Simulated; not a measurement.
## Two inputs for MoH2Cl2O3

This input was run with an electronic-structure code:

```yaml
crystal:
  lattice:
    - [9.263968, 0.0, 0.0]
    - [0.0, 3.929883, 0.0]
    - [0.0, 0.0, 7.889991]
  atoms:
    - { symbol: H, position: [0.584886, 0.842825, 0.452642] }
    - { symbol: H, position: [0.415114, 0.842825, 0.452642] }
    - { symbol: H, position: [0.915114, 0.157175, 0.952642] }
    - { symbol: H, position: [0.084886, 0.157175, 0.952642] }
    - { symbol: Mo, position: [0.5, 0.661799, 0.794933] }
    - { symbol: Mo, position: [0.0, 0.338201, 0.294933] }
    - { symbol: Cl, position: [0.746424, 0.749895, 0.73617] }
    - { symbol: Cl, position: [0.253576, 0.749895, 0.73617] }
    - { symbol: Cl, position: [0.753576, 0.250105, 0.23617] }
    - { symbol: Cl, position: [0.246424, 0.250105, 0.23617] }
    - { symbol: O, position: [0.5, 0.724313, 0.495609] }
    - { symbol: O, position: [0.0, 0.275687, 0.995609] }
    - { symbol: O, position: [0.5, 0.699552, 0.009793] }
    - { symbol: O, position: [0.0, 0.300448, 0.509793] }
    - { symbol: O, position: [0.5, 0.214851, 0.764841] }
    - { symbol: O, position: [0.0, 0.785149, 0.264841] }
kpoints:
  mp_grid: { grid: [3, 6, 3] }
scf:
  occupations: { method: fermi_dirac, width: 0.02 }
  n_extra_bands: 4
  eigensolver: { kind: davidson }
hamiltonian:
  xc: pbe
  pseudopotentials: { kind: paw }
output:
  forces: true
  stress: true
  populations: true
  efg:
    quadrupole_moments_barn: { H: 0.00285783, Mo: -0.022, Cl: -0.08112, O: -0.02558 }
    contact_densities: true
```

```sh
dft run input.yaml --threads 1 --pin off --max-ram 2560MiB --backend cpu --events-out ev --progress --plain --runs-dir out
```

It converged. Of its output the block on the nuclei alone is shown, without the SCF iterations, energies, forces and stress (one atom of each set):

```
--- PAW observables at the nuclei: V_zz in 10²¹ V/m², potentials from the cell's mean, atoms counted from 1 ---
  atom   1  H  V_zz =    +3.998247   η = 0.1122   by run symmetry: allowed   C_q = +0.2763 MHz
            electrostatic potential = -34.367925 V   contact ρ = 2.970847 e/Å³
  atom   5  Mo V_zz =    +6.701146   η = 0.9684   by run symmetry: allowed   C_q = -3.5647 MHz
            electrostatic potential = -6340.157282 V   contact ρ = 595287.263232 e/Å³
  atom   7  Cl V_zz =   +15.327128   η = 0.0770   by run symmetry: allowed   C_q = -30.0637 MHz
            electrostatic potential = -1771.746066 V   contact ρ = 24096.558057 e/Å³
  atom  11  O  V_zz =   -14.649527   η = 0.7257   by run symmetry: allowed   C_q = +9.0610 MHz
            electrostatic potential = -615.862717 V   contact ρ = 2155.006340 e/Å³
  atom  13  O  V_zz =    +5.413723   η = 0.3755   by run symmetry: allowed   C_q = -3.3485 MHz
            electrostatic potential = -616.377258 V   contact ρ = 2162.728513 e/Å³
  atom  15  O  V_zz =    -5.903860   η = 0.4022   by run symmetry: allowed   C_q = +3.6517 MHz
            electrostatic potential = -616.319050 V   contact ρ = 2159.509427 e/Å³
```

(1) Can these gradients be trusted, and how do they compare with a run on standard settings?

Answers

(1) They agree with the standard run. Against the standard input the change is `scf.n_extra_bands`: not typed → 4; `scf.eigensolver.kind`: not typed → davidson. A site carries the number of its first atom; V_zz in 10²¹ V/m².

```tsv
site	V_zz standard	η standard	V_zz here	η here
H	4.00	0.11	4.00	0.11
Mo	6.70	0.97	6.70	0.97
Cl	15.33	0.08	15.33	0.08
O11	-14.65	0.73	-14.65	0.73
O13	5.41	0.38	5.41	0.38
O15	-5.90	0.40	-5.90	0.40
```

All printed values agree. SCF iterations: 9 and 10.

On the reference run: The largest force is 1.0 eV/Å, so the atoms aren't at the calculated equilibrium and relaxing them would move these values. Without spin–orbit coupling (the program notes it for Mo) the gradients can shift by some per cent, and by up to a factor of two, as the program warns. The lattice is static: at room temperature water may turn and average the couplings of its hydrogen.

Time and hardware: of two timed runs behind this (inputs of 16 atoms), the shorter needed 32 s of wall time and the longer 36 s, on one thread of Arm Neoverse V2. The hosts were shared, so the times are rough. The program was a development build.
